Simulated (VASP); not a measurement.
# CoO (P3m1) in VASP: further runs

Runs on CoO. Level: PBE. Tasks: single point.

Everything below comes from runs of VASP 6.6.1. Logs are shortened: lines on timing, memory, paths and dates and some standing lists are left out, and cuts for length are marked.

## (1) Starting point

It takes space group P6_3mc (No. 186, hexagonal). Conventional cell: a = 3.198 Å, b = 3.198 Å, c = 5.229 Å, α = 90.00°, β = 90.00°, γ = 120.00°. Co (site symmetry 3m) is surrounded by 4 O at 1.93 to 1.97 Å. O (site symmetry 3m) has 4 Co at 1.93 to 1.97 Å as nearest neighbours.

Measurements of this composition are mostly on another form, of space group No. 225.

## (2) Single point, PBE, collinear spin, ferromagnetic start

Input file INCAR:

```
ADDGRID = F ; ALGO = Normal
EDIFF = 1E-6 ; ENCUT = 550
GGA = PE ; ISIF = 2
ISMEAR = 0 ; ISPIN = 2
LASPH = T ; LCHARG = F
LMAXMIX = 4 ; LORBIT = 11
LREAL = F ; LWAVE = F
MAGMOM = 2 2 0 0 ; NELM = 100
PREC = Accurate ; SIGMA = 0.05
```

Input file KPOINTS:

```
k-points
0
Gamma
  2 2 1
```

Input file POSCAR:

```
CoO
1.0
    3.1976457435      0.0000000000      0.0000000000
   -1.5988228718      2.7692424462      0.0000000000
    0.0000000000      0.0000000000      5.2287097100
Co O
2 2
Direct
    0.3333333333      0.6666666667      0.5033624100
    0.0000000000      0.0000000000      0.0034741400
    0.3333333333      0.6666666667      0.8715556000
    0.0000000000      0.0000000000      0.3716088500
```

Potentials or basis: VASP PAW PBE potentials, release 64 (Co, O).

The run is started by

```bash
$ cat potpaw_PBE.64/Co/POTCAR potpaw_PBE.64/O/POTCAR > POTCAR
$ mpirun -np 1 vasp_std > vasp.out
```

OUTCAR:

```text
EDIFF = 1E-6
   ENCUT = 550
   GGA = PE
   ISIF = 2
   ISMEAR = 0
   ISPIN = 2
   LASPH = T
   LORBIT = 11
   LREAL = F
   NELM = 100
   PREC = Accurate

 Found      2 irreducible k-points:

 Following reciprocal coordinates:
            Coordinates               Weight
  0.000000  0.000000  0.000000      1.000000
  0.500000  0.000000  0.000000      3.000000
   k-points           NKPTS =      2   k-points in BZ     NKDIM =      2   number of bands    NBANDS=     21
   number of dos      NEDOS =    301   number of ions     NIONS =      4
   total plane-waves  NPLWV =  23040
   dimension x,y,z NGX =    24 NGY =   24 NGZ =   40
   dimension x,y,z NGXF=    48 NGYF=   48 NGZF=   80
   ions per type =               2   2
   NGX,Y,Z   is equivalent  to a cutoff of  12.48, 12.48, 12.72 a.u.
   NGXF,Y,Z  is equivalent  to a cutoff of  24.96, 24.96, 25.44 a.u.
 SYSTEM =  unknown system
   PREC   = accura    normal or accurate (medium, high low for compatibility)
   ISTART =      0    job   : 0-new  1-cont  2-samecut
   ICHARG =      2    charge: 1-file 2-atom 10-const
   ISPIN  =      2    spin polarized calculation?
   LNONCOLLINEAR =      F non collinear calculations
   LSORBIT =      F    spin-orbit coupling
   LASPH  =      T    aspherical Exc in radial PAW
   ENCUT  =  550.0 eV  40.42 Ry    6.36 a.u.   6.11  6.11 10.00*2*pi/ulx,y,z
   NELM   =    100;   NELMIN=  2; NELMDL= -5     # of ELM steps
   EDIFF  = 0.1E-05   stopping-criterion for ELM
   LREAL  =      F    real-space projection
   EDIFFG = 0.1E-04   stopping-criterion for IOM
   NSW    =      0    number of steps for IOM
   IBRION =     -1    ionic relax: 0-MD 1-quasi-New 2-CG
   NFREE  =      0    steps in history (QN), initial steepest desc. (CG)
   ISIF   =      2    stress and relaxation
   ISYM   =      2    0-nonsym 1-usesym 2-fastsym
   POTIM  = 0.5000    time-step for ionic-motion
   TEBEG  =    0.0;   TEEND  =   0.0 temperature during run
   PSTRESS=    0.0 pullay stress
   NELECT =      30.0000    total number of electrons
   NUPDOWN=      -1.0000    fix difference up-down
   EMIN   =  10.00;   EMAX   =-10.00  energy-range for DOS
   EFERMI =   0.00;   METHOD = LEGACY
   ISMEAR =     0;   SIGMA  =   0.05  broadening in eV -4-tet -1-fermi 0-gaus
   EFERMI_NEDOS =   21; number of points for ismear=-14 and -15
   IALGO  =     38    algorithm
   IMIX   =      4    mixing-type and parameters
     AMIX     =   0.40;   BMIX     =  1.00
     AMIX_MAG =   1.60;   BMIX_MAG =  1.00
  volume/ion in A,a.u.               =      11.58        78.11
  Fermi-wavevector in a.u.,A,eV,Ry     =   1.416620  2.677023 27.304329  2.006812
  Thomas-Fermi vector in A             =   2.537935
   LORBIT       =     11    0 simple, 1 ext, 2 COOP (PROOUT), +10 PAW based schemes
   GGA     = PE    functional components
   LHFCALC =     F    Hartree Fock is set to
   AEXX    =    0.0000 exact exchange contribution
   IVDW    =     0    specifies the selected vdW correction
   LEPSILON=     F    determine dielectric tensor
   LRPA    =     F    only Hartree local field effects (RPA)
 spin polarized calculation
 Gauss-broadening in eV      SIGMA  =   0.05
  energy-cutoff  :      550.00
  volume of cell :       46.30
 maximum number of plane-waves:      1368
   NGX = 13   NGY = 13   NGZ = 19

 number of electron      30.0000009 magnetization       4.4998940

 Free energy of the ion-electron system (eV)
  ---------------------------------------------------
  ext. energy  EPLUGINS =         0.00000000
  ---------------------------------------------------
  free energy    TOTEN  =       -26.43045308 eV

  energy without entropy =      -26.41969241  energy(sigma->0) =      -26.42507274

 E-fermi :   5.9375     XC(G=0): -11.1213

 val. band max:        5.9190387079   @ k =   0.5000   0.0000   0.0000
 cond. band min:       6.0698963085   @ k =   0.5000   0.0000   0.0000
 fundamental gap:      0.1508576006
 Fermi energy:         5.9374656748

 spin component 1

 k-point     1 :       0.0000    0.0000    0.0000
  band No.  band energies     occupation
      1     -14.0278      1.00000
      2     -13.4041      1.00000
      3      -0.9730      1.00000
      4      -0.0162      1.00000
      5       0.0013      1.00000
      6       0.0013      1.00000
[... 13 lines left out ...]
     20      11.4763      0.00000
     21      13.0891      0.00000

 k-point     2 :       0.5000    0.0000    0.0000
  band No.  band energies     occupation
      1     -13.4224      1.00000
      2     -13.2340      1.00000
      3      -0.8114      1.00000
      4      -0.6573      1.00000
      5       0.1836      1.00000
      6       0.2602      1.00000
[... 13 lines left out ...]
     20      12.0312      0.00000
     21      13.2110      0.00000
 Fermi energy:         5.9374656748

 spin component 2

 k-point     1 :       0.0000    0.0000    0.0000
  band No.  band energies     occupation
      1     -13.7163      1.00000
      2     -13.0767      1.00000
      3      -0.6862      1.00000
      4       0.7648      1.00000
      5       0.9723      1.00000
      6       0.9723      1.00000
[... 13 lines left out ...]
     20      11.9070      0.00000
     21      13.6322      0.00000

 k-point     2 :       0.5000    0.0000    0.0000
  band No.  band energies     occupation
      1     -13.0934      1.00000
      2     -12.8997      1.00000
      3      -0.4156      1.00000
      4      -0.1941      1.00000
      5       0.5460      1.00000
      6       1.0378      1.00000
[... 13 lines left out ...]
     20      12.5929      0.00000
     21      14.0013      0.00000

------------------------ aborting loop because EDIFF is reached ----------------------------------------

  FORCE on cell =-STRESS in cart. coord.  units (eV):
  Direction    XX          YY          ZZ          XY          YZ          ZX
  --------------------------------------------------------------------------------------
  -------------------------------------------------------------------------------------
  Total       -1.2571829     -1.2571829     -2.9846884      0.0000000      0.0000000      0.0000000
  in kB      -43.5033994    -43.5033994   -103.2817811      0.0000000      0.0000000      0.0000000
  external PRESSURE =     -63.4295267 kB  Pullay stress =       0.0000000 kB

 VOLUME and BASIS-vectors are now :
 -----------------------------------------------------------------------------
  energy-cutoff  :      550.00
  volume of cell :       46.30
      direct lattice vectors                 reciprocal lattice vectors
     3.197645743  0.000000000  0.000000000     0.312730077  0.180554794  0.000000000
    -1.598822872  2.769242446  0.000000000     0.000000000  0.361109588  0.000000000
     0.000000000  0.000000000  5.228709710     0.000000000  0.000000000  0.191251773

 POSITION                                       TOTAL-FORCE (eV/Angst)
 -----------------------------------------------------------------------------------
     -0.00000      1.84616      2.63194        -0.000000      0.000000     -0.219071
      0.00000      0.00000      0.01817        -0.000000      0.000000     -0.211921
     -0.00000      1.84616      4.55711         0.000000      0.000000      0.208305
      0.00000      0.00000      1.94303        -0.000000     -0.000000      0.222687
 -----------------------------------------------------------------------------------
    total drift:                               -0.000000     -0.000001     -0.001226

  FREE ENERGIE OF THE ION-ELECTRON SYSTEM (eV)
  ---------------------------------------------------
  free  energy   TOTEN  =       -26.4304530827 eV

  energy  without entropy=      -26.4196924057  energy(sigma->0) =      -26.42507274

 total charge

# of ion       s       p       d       tot
------------------------------------------
    1        0.322   0.446   7.233   8.001
    2        0.322   0.446   7.232   8.000
    3        1.545   3.429   0.000   4.973
    4        1.545   3.429   0.000   4.973
--------------------------------------------------
tot          3.734   7.748  14.466  25.948

 magnetization (x)

# of ion       s       p       d       tot
------------------------------------------
    1        0.012   0.039   1.954   2.005
    2        0.012   0.039   1.961   2.012
    3        0.012   0.158   0.000   0.169
    4        0.011   0.156   0.000   0.168
--------------------------------------------------
tot          0.046   0.392   3.915   4.354
```

It took 29 s on 1 thread of Intel Xeon Platinum 8375C at 2.90GHz (Ice Lake), shared host; peak memory 0.17 GiB.

These settings aren't checked as converged: the numbers below hold their error.

What came out:

```yaml
Free_energy: -26.4305 eV
Pressure: -6.3 GPa
Largest_force: 0.223 eV/Å
Band_gap_on_the_k_mesh: none (metal or under the smearing width)
Net_moment: 4.50 μB per cell
Site_moments: Co +2.00, +2.01; O +0.17 μB
Valence_electrons_inside_the_program's_atomic_spheres: Co 8.00; O 4.97
```

Caveat: the k mesh is coarse (spacing up to 1.20 Å⁻¹), so the values aren't converged; semilocal functionals often make such compounds metallic where correlation or magnetic order opens a gap, which also shifts bond lengths.

## (3) Single point, PBE, collinear spin, ferromagnetic start

INCAR: that of step 2 with these lines changed.

```diff
@@ -1,3 +1,3 @@
 ADDGRID = F ; ALGO = Normal
-EDIFF = 1E-6 ; ENCUT = 550
+EDIFF = 1E-6 ; ENCUT = 250
 GGA = PE ; ISIF = 2
```

Input file KPOINTS:

```
k-points
0
Gamma
  3 3 2
```

POSCAR is that of step 2.

Potentials or basis: VASP PAW PBE potentials, release 64 (Co, O).

The run is started by

```bash
$ cat potpaw_PBE.64/Co/POTCAR potpaw_PBE.64/O/POTCAR > POTCAR
$ mpirun -np 1 vasp_std > vasp.out
```

Run time: 11 s. Hardware: 1 thread of Intel Xeon Platinum 8375C at 2.90GHz (Ice Lake), shared host; peak memory 0.13 GiB.

The run converged, but a check on its numbers failed (symmetry, net force, bounds or a known fault of this set-up), so they aren't taken as properties of the crystal.

Caveat: the k mesh is coarse (spacing up to 0.76 Å⁻¹), so the values aren't converged; the cutoff lies under the usual one of these potentials, so the numbers hold a large basis-set error; the pressure on the cell as given is tens of GPa; semilocal functionals often make such compounds metallic where correlation or magnetic order opens a gap, which also shifts bond lengths.

## (4) Single point, PBE, collinear spin, ferromagnetic start

INCAR: that of step 3 with these lines changed.

```diff
@@ -1,3 +1,3 @@
 ADDGRID = F ; ALGO = Normal
-EDIFF = 1E-6 ; ENCUT = 250
+EDIFF = 1E-6 ; ENCUT = 700
 GGA = PE ; ISIF = 2
```

Input file KPOINTS:

```
k-points
0
Gamma
  2 2 1
```

POSCAR is that of step 3.

Potentials or basis: VASP PAW PBE potentials, release 64 (Co, O).

The run is started by

```bash
$ cat potpaw_PBE.64/Co/POTCAR potpaw_PBE.64/O/POTCAR > POTCAR
$ mpirun -np 1 vasp_std > vasp.out
```

OUTCAR:

```text
EDIFF = 1E-6
   ENCUT = 700
   GGA = PE
   ISIF = 2
   ISMEAR = 0
   ISPIN = 2
   LASPH = T
   LORBIT = 11
   LREAL = F
   NELM = 100
   PREC = Accurate

 Found      2 irreducible k-points:

 Following reciprocal coordinates:
            Coordinates               Weight
  0.000000  0.000000  0.000000      1.000000
  0.500000  0.000000  0.000000      3.000000
   k-points           NKPTS =      2   k-points in BZ     NKDIM =      2   number of bands    NBANDS=     21
   number of dos      NEDOS =    301   number of ions     NIONS =      4
   total plane-waves  NPLWV =  37632
   dimension x,y,z NGX =    28 NGY =   28 NGZ =   48
   dimension x,y,z NGXF=    56 NGYF=   56 NGZF=   96
   ions per type =               2   2
   NGX,Y,Z   is equivalent  to a cutoff of  14.56, 14.56, 15.26 a.u.
   NGXF,Y,Z  is equivalent  to a cutoff of  29.11, 29.11, 30.52 a.u.
 SYSTEM =  unknown system
[... 165 lines left out ...]
     21      14.0011      0.00000

------------------------ aborting loop because EDIFF is reached ----------------------------------------

  FORCE on cell =-STRESS in cart. coord.  units (eV):
  Direction    XX          YY          ZZ          XY          YZ          ZX
  --------------------------------------------------------------------------------------
  -------------------------------------------------------------------------------------
  Total       -1.3226143     -1.3226143     -3.0410227      0.0000000      0.0000000      0.0000000
  in kB      -45.7675779    -45.7675779   -105.2311681      0.0000000      0.0000000      0.0000000
  external PRESSURE =     -65.5887746 kB  Pullay stress =       0.0000000 kB

 VOLUME and BASIS-vectors are now :
 -----------------------------------------------------------------------------
  energy-cutoff  :      700.00
  volume of cell :       46.30
      direct lattice vectors                 reciprocal lattice vectors
     3.197645743  0.000000000  0.000000000     0.312730077  0.180554794  0.000000000
    -1.598822872  2.769242446  0.000000000     0.000000000  0.361109588  0.000000000
     0.000000000  0.000000000  5.228709710     0.000000000  0.000000000  0.191251773

 POSITION                                       TOTAL-FORCE (eV/Angst)
 -----------------------------------------------------------------------------------
     -0.00000      1.84616      2.63194        -0.000000      0.000000     -0.217453
      0.00000      0.00000      0.01817         0.000000      0.000000     -0.211919
     -0.00000      1.84616      4.55711        -0.000000     -0.000000      0.209730
      0.00000      0.00000      1.94303         0.000000      0.000000      0.219642
 -----------------------------------------------------------------------------------
    total drift:                                0.000000     -0.000000      0.000509

  FREE ENERGIE OF THE ION-ELECTRON SYSTEM (eV)
  ---------------------------------------------------
  free  energy   TOTEN  =       -26.4374957198 eV

  energy  without entropy=      -26.4267311050  energy(sigma->0) =      -26.43211341

 total charge

# of ion       s       p       d       tot
------------------------------------------
    1        0.322   0.445   7.233   8.001
    2        0.322   0.445   7.233   8.000
    3        1.543   3.431   0.000   4.974
    4        1.543   3.431   0.000   4.974
--------------------------------------------------
tot          3.729   7.753  14.466  25.948

 magnetization (x)

# of ion       s       p       d       tot
------------------------------------------
    1        0.012   0.039   1.955   2.006
    2        0.012   0.039   1.960   2.011
    3        0.012   0.157   0.000   0.169
    4        0.011   0.156   0.000   0.168
--------------------------------------------------
tot          0.046   0.392   3.915   4.354
```

stdout:

```text
POSCAR found type information on POSCAR CoO
 POSCAR found :  2 types and       4 ions
 scaLAPACK will be used
 LDA part: xc-table for (Slater+PW92), standard interpolation
 POSCAR, INCAR and KPOINTS ok, starting setup
 FFT: planning ... GRIDC
 FFT: planning ... GRID_SOFT
 FFT: planning ... GRID
 WAVECAR not read
 entering main loop
```

It took 59 s on 1 thread of Intel Xeon Platinum 8375C at 2.90GHz (Ice Lake), shared host; peak memory 0.21 GiB.

The run converged, but some of its settings lie outside the range that counts as converged, so its numbers aren't taken as properties of the crystal.

What came out:

| Quantity | Value |
| --- | --- |
| Free energy | -26.4375 eV |
| Pressure | -6.6 GPa |
| Largest force | 0.220 eV/Å |
| Band gap on the k mesh | none (metal or under the smearing width) |
| Net moment | 4.50 μB per cell |
| Site moments | Co +2.01; O +0.17 μB |
| Valence electrons inside the program's atomic spheres | Co 8.00; O 4.97 |

Caveat: the k mesh is coarse (spacing up to 1.20 Å⁻¹), so the values aren't converged; semilocal functionals often make such compounds metallic where correlation or magnetic order opens a gap, which also shifts bond lengths.

## (5) The reference run

An earlier run on the cell as given: functional PBE; potentials or basis VASP PAW PBE potentials, release 64 (Co, O); cutoff 520 eV; k mesh 10 × 10 × 5; occupations fermi-dirac, width 0.05 eV; collinear spin, ferromagnetic start; starting moments [2.0, 2.0, 0.0, 0.0] μB.

- Pressure: 1.4 GPa
- Largest force: 0.310 eV/Å
- Band gap on the k mesh: none (metal or under the smearing width)
- Net moment: 5.85 μB per cell
- Site moments: Co +2.50; O +0.31 μB
- Valence electrons inside the program's atomic spheres: Co 7.97; O 5.00
